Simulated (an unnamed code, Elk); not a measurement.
# ZnSe: levels with and without spin–orbit coupling

```
CELL_PARAMETERS angstrom
3.98000 0.00000 0.00000
-1.99000 3.44678 0.00000
0.00000 0.00000 6.53000
ATOMIC_POSITIONS crystal
Zn 0.33333 0.66667 0.00000
Zn 0.66667 0.33333 0.50000
Se 0.33333 0.66667 0.38500
Se 0.66667 0.33333 0.88500
```

Atoms are numbered in the order listed.

The cell is COD entry 9008879, as deposited and not checked against the literature; nothing was relaxed.

Levels of theory: DFT, PBE, all-electron APW+lo, Dirac cores, scalar-relativistic bands (Elk 11.2.3 with local patches); DFT, PBE, all-electron APW+lo, Dirac cores, scalar-relativistic bands with second-variational spin-orbit coupling (Elk 11.2.3 with local patches).

Sampling and basis: a Γ-centred 8×8×5 k mesh, Fermi–Dirac smearing of 0.0272 eV, R·Kmax = 8 on the mean sphere radius, lmax = 10, no spin polarisation; the unnamed code's LAPW agrees with Elk's plain run of this crystal within 0.15 eV in the gap (where the two part, Elk's levels and gaps are left out).

Levels between -8 and 5 eV, each run counted from its own valence-band top. Scalar levels are listed once for both spins; with the coupling every spinor state is counted. Levels near the edges of the range can cross them.

At Γ (0.000, 0.000, 0.000) the scalar-relativistic levels are -6.62 (×2), -6.57 (×2), -6.56, -6.25 (×2), -6.19 (×2), -6.05, -5.19, -0.90 (×2), -0.03 (×2), 0.00, 1.42, 2.23. What are they with spin–orbit coupling?

-6.87 (×2), -6.83 (×2), -6.81 (×2), -6.62 (×4), -6.44 (×2), -6.32 (×2), -6.31 (×2), -6.22 (×2), -6.08 (×2), -5.31 (×2), -1.13 (×2), -0.91 (×2), -0.39 (×2), -0.03 (×2), 0.00 (×2), 1.30 (×2), 2.12 (×2).

At A (0.000, 0.000, 0.500) the scalar-relativistic levels are -6.60 (×4), -6.51 (×2), -6.22 (×4), -3.01 (×2), -0.49 (×4), 2.76 (×2). What are they with spin–orbit coupling?

-6.85 (×4), -6.75 (×4), -6.59 (×4), -6.30 (×4), -6.26 (×4), -3.13 (×4), -0.72 (×4), -0.49 (×4), 2.65 (×4).

Without the coupling the gap is 1.42 eV, direct at Γ. And with it?

1.30 eV, direct at Γ.

Wall time with 4 atoms in the input: unnamed code, 2.4 min, on one thread (processor not recorded). Time covers all that its run computed. The unnamed code was a development build.
